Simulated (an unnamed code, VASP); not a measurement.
Given: the input of a run of VASP 6.6.1 on GaP.

INCAR

```
ALGO = Normal
EDIFF = 1E-7
ENCUT = 520
GGA = PE
ISIF = 2
ISMEAR = 0
LASPH = True
LCHARG = True
LELF = True
LREAL = False
LVHAR = True
LWAVE = False
NBANDS = 26
NELM = 100
PREC = Accurate
SIGMA = 0.03
```

The input KPOINTS:

```
k-points
0
Gamma
  8 8 4
```

File POSCAR:

```
GaP
1.0
    3.8417188846      0.0000000000      0.0000000000
   -1.9208594423      3.3270261483      0.0000000000
    0.0000000000      0.0000000000      6.3329327300
Ga P
2 2
Direct
    0.3333333333      0.6666666667      0.0000544900
    0.6666666667      0.3333333333      0.5000544900
    0.3333333333      0.6666666667      0.3739455100
    0.6666666667      0.3333333333      0.8739455100
```

Potentials or basis: VASP PAW PBE potentials, release 64 (Ga_d, P).

Command:

```sh
$ cat potpaw_PBE.64/Ga_d/POTCAR potpaw_PBE.64/P/POTCAR > POTCAR
$ mpirun -np 1 vasp_std > vasp.out
```

Task: Translate it to the unnamed code. Potentials there: unnamed-code PAW.

Result: As run (the cutoff follows the program's own potentials):

The input input.yaml:

```yaml
crystal:
  lattice:
    - [3.8417188846, 0.0, 0.0]
    - [-1.9208594423, 3.3270261483, 0.0]
    - [0.0, 0.0, 6.33293273]
  atoms:
    - { symbol: Ga, position: [0.3333333333, 0.6666666667, 5.449e-05] }
    - { symbol: Ga, position: [0.6666666667, 0.3333333333, 0.50005449] }
    - { symbol: P, position: [0.3333333333, 0.6666666667, 0.37394551] }
    - { symbol: P, position: [0.6666666667, 0.3333333333, 0.87394551] }
hamiltonian:
  xc: pbe
  pseudopotentials: { kind: paw }
kpoints:
  mp_grid: { grid: [8, 8, 4] }
scf:
  occupations: { method: gaussian, width: 0.03 }
output:
  forces: true
  stress: true
  eigenvalues: true
```

Potentials or basis: unnamed-code PAW.

Command:

```console
$ dft run input.yaml --threads 2 --pin off --max-ram 5632MiB --backend cpu --events-out ev --progress --plain --runs-dir out
```

Both were run:

|  | VASP | unnamed code | unnamed code less VASP |
| --- | --- | --- | --- |
| gap on the k mesh at the Fermi level (eV) | 1.37 | 1.37 | +0.001 |
| least direct gap on the mesh (eV) | 1.37 | 1.37 | +0.001 |
| pressure (GPa) | 2.5 | 2.5 | +0.03 |

With one functional, cell and mesh, what is left measures potentials, basis and numerics.

A k mesh can miss the band edges. A hybrid or GW would open this gap; PBE tends to underestimate it.

How long it took:

- unnamed code: 3.2 s of wall time on 2 threads of an Intel Xeon at 2.7 GHz, started by `dft run input.yaml --threads 2 --pin off --max-ram 5632MiB --backend cpu --events-out ev --progress --plain --runs-dir out`.

Each run was timed once on a host shared with other jobs, which can slow it. A time includes anything else that the run computed. The unnamed code was a development build.
